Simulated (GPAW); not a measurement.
# Ge (Cmmm) in GPAW: equation of state

Aim: energy against volume of Ge in PBEsol, for its equilibrium volume and stiffness.

Program: GPAW 26.7.0. These are calculated values, not measurements. Logs are shortened: lines on timing, memory, paths and dates and some standing lists are left out, and cuts for length are marked. The log counts tension as positive stress, the text compression.

## 1. Starting point

The structure is orthorhombic, space group Cmmm (No. 65). Conventional cell: a = 2.794 Å, b = 5.201 Å, c = 2.698 Å, α = 90.00°, β = 90.00°, γ = 90.00°. Ge (site symmetry mmm) has 8 Ge at 2.70 to 2.95 Å as nearest neighbours.

This isn't the form of Ge at room conditions, which is diamond.

## 2. Equation of state, PBEsol

File run.py:

```python
from ase import Atoms
from ase.eos import EquationOfState
from ase.io import Trajectory
from ase.units import GPa
from gpaw import GPAW, PW, setup_paths

setup_paths.insert(0, '.')

atoms = Atoms(['Ge'],
              cell=[[1.397149, -2.600516, 0.0],
                    [1.397149, 2.600516, 0.0],
                    [0.0, 0.0, 2.698231]],
              scaled_positions=[[0.5, 0.5, 0.0]],
              pbc=True)

traj = Trajectory('eos.traj', 'w')
volumes, energies = [], []
for x in [0.94, 0.96, 0.98, 1.0, 1.02, 1.04, 1.06]:
    a = atoms.copy()
    a.set_cell(atoms.cell * x**(1 / 3), scale_atoms=True)
    calc = GPAW(mode=PW(600),
                xc='PBEsol',
                kpts={'size': (11, 11, 10), 'gamma': True},
                occupations={'name': 'fermi-dirac', 'width': 0.05},
                nbands=8,
                convergence={'density': 1e-05, 'energy': 1e-05},
                maxiter=150,
                txt=f'eos-{x:.2f}.txt')
    a.calc = calc
    energies.append(a.get_potential_energy(force_consistent=True))
    volumes.append(a.get_volume())
    p = -a.get_stress()[:3].mean() / GPa
    calc.write(f'eos-{x:.2f}.gpw')
    traj.write(a)
    print(f'{x:.2f} {volumes[-1]:10.4f} A^3 {energies[-1]:14.6f} eV {p:9.3f} GPa', flush=True)

v0, e0, B = EquationOfState(volumes, energies, eos='birchmurnaghan').fit()
print(f'V0 = {v0:.4f} A^3, E0 = {e0:.6f} eV, B0 = {B / GPa:.2f} GPa')
```

Potentials or basis: PAW data sets generated in the run's folder for this functional, pw.

The run is started by

```console
$ gpaw-setup -f PBEsol Ge
$ OMP_NUM_THREADS=1 python run.py
```

What it wrote:

```text
__  _  _
 | _ |_)|_||  |
 |__||  | ||/\| - 26.7.0

Input parameters:
  mode=PW(ecut=600.0),
  convergence={'density': 1e-05, 'energy': 1e-05},
  kpts=MonkhorstPack(size=(11, 11, 10), gamma=True),
  maxiter=150,
  nbands=8,
  occupations=Occupations(name='fermi-dirac', width=0.05),
  xc=XC(name='PBEsol')

Diagonalizing LCAO Hamiltonian
Converting LCAO to pw mode

       Ge

Atoms  # Å, Bohr magnetons
|   | symbol |        x |         y |        z |    initial magnetic moments |
|---|--------|----------|-----------|----------|-----------------------------|
| 0 |     Ge | 1.368628 | -0.000000 | 0.000000 | ( 0.0000,  0.0000,  0.0000) |

Unit cell  # Å
| periodic |        x |         y |        z |  lengths |     angles |
|----------|----------|-----------|----------|----------|------------|
|      yes | 1.368628 | -2.547429 | 0.000000 | 2.891805 |  90.000000 |
|      yes | 1.368628 |  2.547429 | 0.000000 | 2.891805 |  90.000000 |
|      yes | 0.000000 |  0.000000 | 2.643150 | 2.643150 | 123.505425 |

Number of symmetries: 8
Symmetry operations  # r_c * U_cc + t_c -> r_c
|   | kind |            matrix            |
|---|------|------------------------------|
| 0 |  E   |  1, 0, 0,  0, 1, 0,  0, 0, 1 |
| 1 |  σ   |  1, 0, 0,  0, 1, 0,  0, 0,-1 |
| 2 |  σ   |  0, 1, 0,  1, 0, 0,  0, 0, 1 |
| 3 |  C2  |  0, 1, 0,  1, 0, 0,  0, 0,-1 |
| 4 |  σ   |  0,-1, 0, -1, 0, 0,  0, 0, 1 |
| 5 |  C2  |  0,-1, 0, -1, 0, 0,  0, 0,-1 |
| 6 |  C2  | -1, 0, 0,  0,-1, 0,  0, 0, 1 |
| 7 |  i   | -1, 0, 0,  0,-1, 0,  0, 0,-1 |

BZ-sampling:
  Number of BZ points: 1210
  Number of IBZ points: 216

  Monkhorst-Pack size: [11, 11, 10]
  Monkhorst-Pack shift: [0.0, 0.0, 0.05]

K-points  # in reciprocal-cell coordinates
|     |                                coordinates |     weight |
|-----|--------------------------------------------|------------|
|   0 | (  0.00000000,   0.00000000,   0.00000000) | 0.00082645 |
|   1 | (  0.00000000,   0.00000000,   0.10000000) | 0.00165289 |
|   2 | (  0.00000000,   0.00000000,   0.20000000) | 0.00165289 |
|   3 | (  0.00000000,   0.00000000,   0.30000000) | 0.00165289 |
|   4 | (  0.00000000,   0.00000000,   0.40000000) | 0.00165289 |
|   5 | (  0.00000000,   0.00000000,   0.50000000) | 0.00082645 |
|   6 | (  0.09090909,  -0.09090909,   0.00000000) | 0.00165289 |
|   7 | (  0.09090909,  -0.09090909,   0.10000000) | 0.00330579 |
|   8 | (  0.09090909,  -0.09090909,   0.20000000) | 0.00330579 |
|   9 | (  0.09090909,  -0.09090909,   0.30000000) | 0.00330579 |
| ... |                                            |            |
| 215 | (  0.45454545,   0.45454545,   0.50000000) | 0.00165289 |

Plane wave coefficients: 632
Cutoff: 600.0 eV

Spin-components: 1 (collinear spins)
Bands:           8
Projectors:      5
Spin-degeneracy: 2
Datatype:        complex128

Parallelization:
  kpt:    1
  domain: 1
  band:   1

Density:
  Valence electrons: 4.0
  Components: 1
  Grid points: [18 18 15]
  Charge: 0.0  # |e|

Potential:
  Grid points: [18 18 15]

species:
  Ge:
    name:    Germanium
    Z:       32.0
    valence: 4
    core:    28
    charge:  0.0  # [|e|]
    compensation charges:
      type: gauss
      rc: 0.32  # [Å]
      lmax: 2
    cutoffs:
      filter: 1.77  # [Å]
      core: 3.42  # [Å]
    projectors
    | kind |    occ | energy [eV] | rcut [Å] |
    |------|--------|-------------|----------|
    |   4s |  2.000 |     -11.738 |    1.005 |
    |   4p |  2.000 |      -3.898 |    1.005 |
    |    s |        |      15.473 |    1.005 |
    |    p |        |      23.314 |    1.005 |
    |    d |        |       0.000 |    1.005 |

    Using partial waves for Ge as LCAO basis

Reference energy: -57055.759938  # eV

eigensolver:
[... 26 lines left out ...]
convergence criteria:
- Maximum integral of absolute [dens]ity change: 1e-05 electrons / valence electron
- Maximum [total energy] change in last 3 cyles: 1e-05 eV / valence electron
- Maximum integral of absolute [eigenst]ate change: 4e-08 eV^2 / valence electron
maximum number of iterations: 150

SCF iterations
|iter     | |      energy | eigst |  dens |
|---------|-|-------------|-------|-------|
|iter:   1| |   -4.758182 | -0.72 |       |
|iter:   2| |   -4.757501 | -3.18 | -1.21 |
|iter:   3| |   -4.749499 | -3.48 | -1.23 |
|iter:   4| |   -4.749062 | -4.27 | -1.78 |
|iter:   5| |   -4.749050 | -5.58 | -2.70 |
|iter:   6| |   -4.749050c| -7.55c| -3.96 |
|iter:   7| |   -4.749049c| -8.26c| -4.60 |
|iter:   8| |   -4.749049c| -9.48c| -5.28c|

Converged in 8 steps
Energy contributions relative to reference atoms: (reference = -57055.759938)

Energy contributions:
  Kinetic:           9.028729
  Coulomb:          -7.908915
  Zero:             -0.004582
  External:          0.000000
  Xc:               -5.862452
  Entropy:          -0.003657
  Spinorbit:         0.000000
  ----------------------------
  Free energy:      -4.750878
  Extrapolated:     -4.749049

dipole moment: (0.000085, 0.000000, -8.653703)  # |e|*Ang

Fermi level: 7.912
Eigenvalues  # (at kpt = [0.000, 0.000, 0.000])
| band index |      eig [eV] | occ [0-2] |
|------------|---------------|-----------|
|          0 |        -5.428 |     2.000 |
|          1 |        14.979 |     0.000 |
|          2 |        15.548 |     0.000 |
|          3 |        17.171 |     0.000 |
|          4 |        18.227 |     0.000 |
|          5 |        20.611 |     0.000 |
|          6 |        22.924 |     0.000 |
|          7 |        23.453 |     0.000 |

No gap
No difference between direct/indirect transitions

Stress tensor  # eV/Ang^3
|         x |        y |         z |
|-----------|----------|-----------|
| -0.009745 | 0.000000 |  0.000000 |
|  0.000000 | 0.012674 |  0.000000 |
|  0.000000 | 0.000000 | -0.001934 |

# Writing to eos-0.94.gpw (mode='')
```

Run time: 96 s. Hardware: 1 thread of Arm Neoverse V2, shared host; peak memory 0.18 GiB.

Results:

```
Equilibrium volume                        : 18.43 Å³/atom (rough: see the caveat)
Bulk modulus at fixed shape and positions : 78 GPa (rough)
```

Energy against volume, from the lowest point:
```
volume (Å³/atom)  energy (meV/atom)
          18.431               0.00
          18.823               1.99
          19.215               7.59
          19.607              16.40
          19.999              28.07
          20.391              42.26
          20.783              58.69
```

Caveat: the minimum lies near or beyond the end of the volumes run; the cell was scaled at fixed shape and fractional positions, which overstates the stiffness of a crystal with free parameters, most of all of layers and chains.
